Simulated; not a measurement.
**SrCl2: the effect of functional**

The system is SrCl2.

```
Sr Cl
1.0
     0.00000    3.48835    3.48835
     3.48835    0.00000    3.48835
     3.48835    3.48835    0.00000
Sr Cl
1 2
Direct
  0.00000 0.00000 0.00000
  0.75000 0.75000 0.75000
  0.25000 0.25000 0.25000
```

Alike in all runs:

| Quantity | Value |
| --- | --- |
| Program | unnamed code |
| Task | band structure |
| Potentials or basis | all-electron LAPW, scalar-relativistic |
| Basis error allowed | 0.002 eV/atom |
| k mesh | 7 × 7 × 7 |
| Occupations | fermi-dirac, width 0.05 eV |
| Spin | no spin polarisation |

```tsv
functional	cutoff	gap on the mesh (eV)	pressure (GPa)
PBE	144 eV (chosen from the basis error)	?	?
LDA	143 eV (chosen from the basis error)	4.92	-2.8
PBEsol	143 eV (chosen from the basis error)	5.18	-1.1
r2SCAN	144 eV (chosen from the basis error)	6.00	0.3
```

What does the run with functional PBE give?

gap on the mesh 5.38 eV; pressure 1.0 GPa.

A k mesh can miss the band edges.

Wall time of the runs with 3 atoms in the input: PBEsol band structure, 4.7 s; LDA band structure, 4.8 s; PBE band structure, 5.7 s; r2SCAN band structure, 5.9 s. They ran on 2 threads of Arm Neoverse V2. This isn't a like-for-like benchmark. The hosts were shared with other jobs. The program was a development build.
